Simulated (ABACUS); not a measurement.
## BeSe under changes of volume

One of the cells (16.290 Å³/atom); the others are scaled copies at fixed shape and fractional positions:

```
Se Be
1.0
     0.00000    2.53500    2.53500
     2.53500    0.00000    2.53500
     2.53500    2.53500    0.00000
Se Be
1 1
Direct
  0.75000 0.75000 0.75000
  0.00000 0.00000 0.00000
```

```yaml
Program: ABACUS 3.10.1
Functional: PBE
Potentials_or_basis: PseudoDojo NC SR 0.4.1 PBE standard
Cutoff: 1361 eV
Density_cutoff: 5442 eV
Basis: DZP LCAO (the cutoffs set its grid)
k_mesh: 9 × 9 × 9
Occupations: fermi-dirac, width 0.05 eV
Spin: no spin polarisation
```

| volume (Å³/atom) | energy over the lowest point (meV/atom) | pressure (GPa) | gap on the mesh (eV) |
| --- | --- | --- | --- |
| 15.313 | 93.82 | 14.4 | 2.91 |
| 15.639 | 67.10 | 11.9 | 2.98 |
| 15.965 | ? | ? | ? |
| 16.290 | 28.16 | 7.4 | 3.10 |
| 16.616 | 15.19 | 5.5 | 3.16 |
| 16.942 | 5.80 | 3.7 | 3.21 |
| 17.268 | 0.00 | 2.1 | 3.26 |

**Question.** What does the run at 15.965 Å³/atom give?

**Answer.** Energy over the lowest point 45.37 meV/atom; pressure 9.5 GPa; gap on the mesh 3.04 eV.

Worked out: A Birch-Murnaghan fit of order 3 (a polynomial in V^(-2/3)) to the other rows has its minimum at 17.74 Å³/atom, just outside them, with B0 = V·E''(V) = 74 GPa and B' = 3.9. It gives 45.35 meV/atom at 15.965 Å³/atom, against the run's 45.37, and -dE/dV = 9.5 GPa, against 9.5. A straight line through the other rows of the gap, of slope 2.91 eV per unit of ln V, gives 3.04 eV, against the run's 3.04.

Energies are extrapolated to zero smearing.

Caveats: the atomic orbitals were generated for these runs and aren't a published set; an odd mesh through Γ misses points on the zone boundary, where band edges often lie; the basis of atomic orbitals isn't converged, which shifts pressures, moduli and gaps. Spin-orbit coupling on Se is left out.

Time and hardware: 7 timed runs behind this (PBE equation of state; inputs of 2 atoms) took 2.9 to 3.3 s of wall time each (median 3.1 s), on 4 MPI ranks of AMD EPYC 7B13 (Zen 3). Launch command: `OMP_NUM_THREADS=1 mpirun -np 4 abacus > log`. The hosts were shared with other jobs.
